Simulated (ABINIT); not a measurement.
The system is ZrTiN2.

```xyz
4
Lattice="3.1587 0.0000 0.0000 0.0000 3.1587 0.0000 0.0000 0.0000 4.4597" Properties=species:S:1:pos:R:3 pbc="T T T"
Zr    0.0000    0.0000    0.0000
Ti    1.5794    1.5794    2.2298
N     1.5794    1.5794    0.0000
N     0.0000    0.0000    2.2298
```

The cell comes from a database or a generator and needn't be the stable form of this composition.

* Program: ABINIT 10.8.3 (patched build)
* Task: relaxation of cell and atoms
* Functional: LDA
* Potentials or basis: JTH PAW LDA v2.0
* Cutoff: 707 eV
* k mesh: 8 × 8 × 6
* Occupations: fermi-dirac, width 0.05 eV
* Spin: no spin polarisation

At the start: pressure -15.2 GPa; volume 11.12 Å³/atom.

**Question.** Where does the relaxation end?

**Answer.** Over 4 steps the energy falls by 32.0 meV/atom and the volume is 10.49 Å³/atom (-5.7 %); space group P4/mmm (No. 123, to 0.05 Å).

Step by step:
```tsv
step	energy change (eV)	largest force (eV/Å)	pressure (GPa)	volume (Å³)
1	0.0000	0.0000	-15.22	44.50
2	-0.1222	0.0000	-3.47	42.46
3	-0.1278	0.0000	0.29	41.90
4	-0.1279	0.0000	0.00	41.94
```

Final structure:
```
Zr Ti N
1.0
     3.09569    0.00000    0.00000
     0.00000    3.09569    0.00000
     0.00000    0.00000    4.37670
Zr Ti N
1 1 2
Direct
  0.00000 0.00000 0.00000
  0.50000 0.50000 0.50000
  0.50000 0.50000 0.00000
  0.00000 0.00000 0.50000
```

The LDA cell relaxation behind this (4 atoms in its input) took 96 s of wall time on 4 MPI ranks of Arm Neoverse V2. The command was `mpirun --bind-to none -np 4 abinit run.abi > log 2>&1`. The host was shared, so the time is rough.
